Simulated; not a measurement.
## Bands of MoSe₂

```
Mo Se
1.0
     1.64600    0.95032    6.46400
    -1.64600    0.95032    6.46400
     0.00000   -1.90064    6.46400
Mo Se
1 2
Cartesian
  0.0000 0.0000 12.9286
  0.0000 0.0000 4.8551
  0.0000 0.0000 8.0806
```

Atom numbers follow the list: Mo1, Se2, Se3.

The geometry is COD entry 1528933, unchecked; take it as a test cell.

Method: DFT, PBEsol, all-electron LAPW, scalar-relativistic.

Sampling and basis: a Γ-centred 14×14×14 k mesh, Fermi–Dirac smearing of 0.08 eV, basis error target 0.5 meV/atom, no spin polarisation.

Points in fractions of the reciprocal vectors of this cell: Γ (0, 0, 0), T (-0.5, -0.5, -0.5), H2 (-0.5, -0.181, -0.819), H0 (-0.181, 0.181, -0.5), L (0, 0, -0.5), S0 (0, 0.341, -0.341), S2 (-0.341, 0, -0.659), F (-0.5, 0, -0.5). The path runs Γ–T–H2–H0–L–Γ–S0–S2–F. Energies are in eV from the top of the valence band; (×n) counts levels within 4 meV of each other, which need not be degenerate by symmetry.

(1) Metal or insulator at this level of theory?

(2) Tabulate bands 38 to 43, counted from the lowest band of the run, along the path.

## Answers

(1) An insulator or semiconductor: gap 0.86 eV, indirect from T (-0.5, -0.5, -0.5) to the line H0 (-0.181, 0.181, -0.5)–L (0, 0, -0.5).

(2) 
| k (1/Å) | point | band 38 | band 39 | band 40 | band 41 | band 42 | band 43 |
| --- | --- | --- | --- | --- | --- | --- | --- |
| 0.00 | Γ | -1.88 | -1.11 | -0.90 | 2.36 | 2.36 | 2.84 |
| 0.07 |  | -1.88 | -1.38 | -0.69 | 2.36 | 2.36 | 2.83 |
| 0.14 |  | -1.87 | -1.77 | -0.45 | 2.37 | 2.37 | 2.82 |
| 0.21 |  | -1.87 | -1.87 | -0.27 | 2.39 | 2.39 | 2.79 |
| 0.28 |  | -1.86 | -1.86 | -0.15 | 2.41 | 2.41 | 2.76 |
| 0.35 |  | -1.86 | -1.86 | -0.06 | 2.44 | 2.44 | 2.73 |
| 0.42 |  | -1.85 | -1.85 | -0.02 | 2.46 | 2.46 | 2.71 |
| 0.49 | T | -1.85 | -1.85 | 0.00 | 2.46 | 2.46 | 2.70 |
| 0.66 |  | -2.01 | -1.79 | -0.15 | 2.19 | 2.49 | 2.56 |
| 0.83 |  | -2.50 | -1.67 | -0.59 | 1.77 | 2.10 | 2.30 |
| 1.01 |  | -2.40 | -1.61 | -1.14 | 1.57 | 1.67 | 2.18 |
| 1.18 |  | -2.60 | -1.70 | -1.34 | 1.45 | 1.73 | 2.09 |
| 1.36 |  | -3.21 | -1.93 | -1.20 | 1.70 | 1.94 | 2.00 |
| 1.53 |  | -3.83 | -2.26 | -0.88 | 1.30 | 2.14 | 2.51 |
| 1.70 | H2 | -3.58 | -2.54 | -0.60 | 0.90 | 2.13 | 2.80 |
| 1.75 |  | -3.56 | -2.55 | -0.59 | 0.88 | 2.13 | 2.80 |
| 1.80 |  | -3.54 | -2.57 | -0.59 | 0.87 | 2.14 | 2.79 |
| 1.85 |  | -3.52 | -2.58 | -0.59 | 0.87 | 2.14 | 2.79 |
| 1.90 |  | -3.52 | -2.58 | -0.59 | 0.87 | 2.14 | 2.79 |
| 1.94 |  | -3.54 | -2.57 | -0.59 | 0.87 | 2.14 | 2.79 |
| 1.99 |  | -3.56 | -2.55 | -0.59 | 0.88 | 2.13 | 2.80 |
| 2.04 | H0 | -3.58 | -2.54 | -0.60 | 0.90 | 2.13 | 2.80 |
| 2.14 |  | -3.48 | -2.58 | -0.60 | 0.87 | 2.11 | 2.73 |
| 2.24 |  | -3.47 | -2.50 | -0.71 | 0.99 | 2.13 | 2.55 |
| 2.34 |  | -3.23 | -2.35 | -0.83 | 1.15 | 2.12 | 2.46 |
| 2.44 |  | -2.66 | -2.21 | -0.92 | 1.29 | 1.96 | 2.65 |
| 2.53 |  | -2.16 | -2.06 | -1.00 | 1.38 | 1.82 | 2.98 |
| 2.63 |  | -2.09 | -1.62 | -1.10 | 1.40 | 1.76 | 3.31 |
| 2.73 | L | -2.08 | -1.37 | -1.22 | 1.39 | 1.75 | 3.40 |
| 2.89 |  | -2.03 | -1.48 | -1.31 | 1.43 | 1.62 | 3.38 |
| 3.05 |  | -1.87 | -1.62 | -1.57 | 1.37 | 1.55 | 3.21 |
| 3.21 |  | -1.94 | -1.59 | -1.48 | 1.18 | 1.78 | 2.83 |
| 3.37 |  | -2.32 | -1.30 | -1.09 | 1.26 | 2.09 | 2.39 |
| 3.53 |  | -2.30 | -1.15 | -0.73 | 1.75 | 2.10 | 2.44 |
| 3.69 |  | -2.00 | -1.13 | -0.73 | 2.20 | 2.45 | 2.47 |
| 3.85 | Γ | -1.88 | -1.11 | -0.90 | 2.36 | 2.36 | 2.84 |
| 4.03 |  | -2.06 | -1.11 | -0.71 | 2.14 | 2.32 | 2.54 |
| 4.22 |  | -2.57 | -1.15 | -0.73 | 1.53 | 1.99 | 2.25 |
| 4.40 |  | -2.34 | -1.31 | -1.04 | 1.02 | 1.82 | 2.15 |
| 4.59 |  | -2.66 | -1.52 | -1.24 | 0.86 | 1.72 | 2.36 |
| 4.77 |  | -3.36 | -2.03 | -1.04 | 1.08 | 1.79 | 2.40 |
| 4.96 |  | -3.46 | -2.45 | -0.75 | 1.00 | 2.14 | 2.38 |
| 5.15 | S0 | -3.52 | -2.58 | -0.58 | 0.87 | 2.14 | 2.79 |
| 5.19 |  | -3.52 | -2.58 | -0.58 | 0.87 | 2.13 | 2.78 |
| 5.24 |  | -3.52 | -2.57 | -0.58 | 0.86 | 2.13 | 2.79 |
| 5.29 |  | -3.53 | -2.57 | -0.58 | 0.86 | 2.12 | 2.79 |
| 5.33 |  | -3.53 | -2.57 | -0.58 | 0.86 | 2.12 | 2.79 |
| 5.38 |  | -3.52 | -2.57 | -0.58 | 0.86 | 2.13 | 2.79 |
| 5.43 |  | -3.52 | -2.58 | -0.58 | 0.87 | 2.13 | 2.78 |
| 5.47 | S2 | -3.52 | -2.58 | -0.58 | 0.87 | 2.14 | 2.79 |
| 5.56 |  | -3.61 | -2.54 | -0.64 | 0.97 | 2.21 | 2.77 |
| 5.65 |  | -3.67 | -2.50 | -0.72 | 1.12 | 2.33 | 2.65 |
| 5.73 |  | -3.27 | -2.49 | -0.79 | 1.28 | 2.27 | 2.73 |
| 5.82 |  | -2.72 | -2.49 | -0.86 | 1.39 | 2.08 | 2.99 |
| 5.91 |  | -2.57 | -2.15 | -0.93 | 1.42 | 1.94 | 3.04 |
| 6.00 |  | -2.62 | -1.69 | -1.05 | 1.38 | 1.89 | 2.93 |
| 6.08 | F | -2.64 | -1.41 | -1.20 | 1.35 | 1.88 | 2.89 |

Time and hardware: the run behind this (3 atoms in its input) took 11 min on one thread of Arm Neoverse V1, with a peak memory of 1.6 GiB. The command was `dft run input.yaml --threads 1 --pin off --max-ram 4096MiB --backend cpu --events-out ev --progress --plain --runs-dir out`. The host was shared, so the time is rough. The program was a development build.
